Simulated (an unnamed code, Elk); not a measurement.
# Core levels of In

```
In
1.0
    -1.62615    1.62615    2.47395
     1.62615   -1.62615    2.47395
     1.62615    1.62615   -2.47395
In
1
Direct
  0.00000 0.00000 0.00000
```

Conventional cell: a = 3.252 Å, b = 3.252 Å, c = 4.948 Å, α = 90.00°, β = 90.00°, γ = 90.00°. In (atom 1) has 12 In at 3.25 to 3.38 Å as nearest neighbours.

The cell is COD entry 9017523, as deposited and not checked against the literature; nothing was relaxed.

These are results of DFT, PBE, all-electron APW+lo, Dirac cores, scalar-relativistic bands (Elk 11.2.3 with local patches), not measurements.

Settings: a Γ-centred 12×12×12 k mesh, Fermi–Dirac smearing of 0.0544 eV, R·Kmax = 8 on the mean sphere radius, lmax = 10, no spin polarisation; the unnamed code's LAPW agrees with Elk's plain run of this crystal in finding no gap (where the two part, Elk's levels and gaps are left out).

Levels are Kohn–Sham eigenvalues in eV below the Fermi level. Cores are solved by the Dirac equation on point nuclei, without Breit or QED terms; the bands are scalar-relativistic. These are initial-state values: measured binding energies are usually larger (except deep s levels of the heaviest atoms), while splittings and shifts carry over better.

In (sphere radius 2.60 bohr, 47.30 e inside): 1s 27733.3, 2s 4148.0, 2p1/2 3867.9, 2p3/2 3657.0, 3s 783.86, 3p1/2 670.84, 3p3/2 632.75, 3d3/2 432.93, 3d5/2 425.12, 4s 115.44

Problem. What are the spin–orbit splittings of the core shells of In?

Solution. 2p 210.9 eV, 3p 38.1 eV, 3d 7.8 eV.

Shifts from these values (positive: deeper below the Fermi level) under changes of the run:

```csv
change,In 1s (eV),In 4s (eV)
functional revPBE,?,+0.06
volume scaled by 1.02,-0.01,-0.01
functional LDA,?,-0.41
volume scaled by 0.96,+0.02,+0.03
volume scaled by 0.98,+0.01,+0.01
volume scaled by 0.94,+0.03,+0.05
volume scaled by 1.01,0.00,-0.01
volume scaled by 1.04,-0.01,-0.02
volume scaled by 0.99,0.00,+0.01
volume scaled by 1.06,-0.01,-0.03
```

Problem. Fill in "In 1s (eV)" for the row "functional LDA".

Solution. -33.40.

Problem. What belongs in the row "functional revPBE", column "In 1s (eV)"?

Solution. +1.14.

Wall times: unnamed code, 22 s, on one thread of Arm Neoverse V2 (where recorded). Some hosts were shared, so the times are rough. The unnamed code was a development build.
